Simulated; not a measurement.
Zn2SeS (R3m) from a database of computed structures (r2SCAN geometry), in the program:

```yaml
crystal:
  lattice:
    - [1.95392, 1.12810, 6.38727]
    - [-1.95392, 1.12810, 6.38727]
    - [0.00000, -2.25619, 6.38727]
  atoms:
    - { symbol: Zn, position: [0.00377, 0.00377, 0.00377] }
    - { symbol: Zn, position: [0.49639, 0.49639, 0.49639] }
    - { symbol: Se, position: [0.62444, 0.62444, 0.62444] }
    - { symbol: S, position: [0.12539, 0.12539, 0.12539] }
```

G0W0@r2SCAN with 317 empty bands, a screening cutoff of 140 eV and a 4×4×4 mesh (PAW, contour deformation) gives 2.854 eV over the mesh points, from an r2SCAN gap of 2.029 eV; it sums over 340 bands with 325 plane waves in the screening and a wave cutoff of 500 eV. G0W0 here is at a finite number of bands, screening cutoff and k mesh, not at the basis limit. Spin-unpolarised throughout; all numbers are computed.

Question: Estimate the gap with empty bands 137, screening cutoff 80 eV.

Answer: 2.895 eV (+0.041 eV), from a Kohn-Sham gap of 2.029 eV.

Question: Estimate the gap with starting point HSE06, with them a wave cutoff of 420 eV.

Answer: 3.153 eV (+0.299 eV), from a Kohn-Sham gap of 2.631 eV.

Question: Estimate the gap with starting point LDA, with them a wave cutoff of 420 eV.

Answer: 2.456 eV (-0.398 eV), from a Kohn-Sham gap of 1.231 eV.

Question: Estimate the gap with frequency model Godby-Needs pole.

Answer: 2.820 eV (-0.034 eV), from a Kohn-Sham gap of 2.029 eV.

Spin-orbit coupling is left out.

With a shallow d shell on the cation, G0W0 converges slowly in bands and cutoff, so these values are in doubt.

Time and hardware: 5 timed runs behind this (inputs of 4 atoms) took 55 s to 4.4 min of wall time each (median 2.9 min), on 2 threads of Intel Xeon 6975P-C (Granite Rapids). Launch command: `dft run input.yaml --threads 2 --pin off --max-ram 3686MiB --backend cpu --events-out ev --progress --plain --runs-dir out`. The hosts were shared, so the times are rough. The program was a development build.
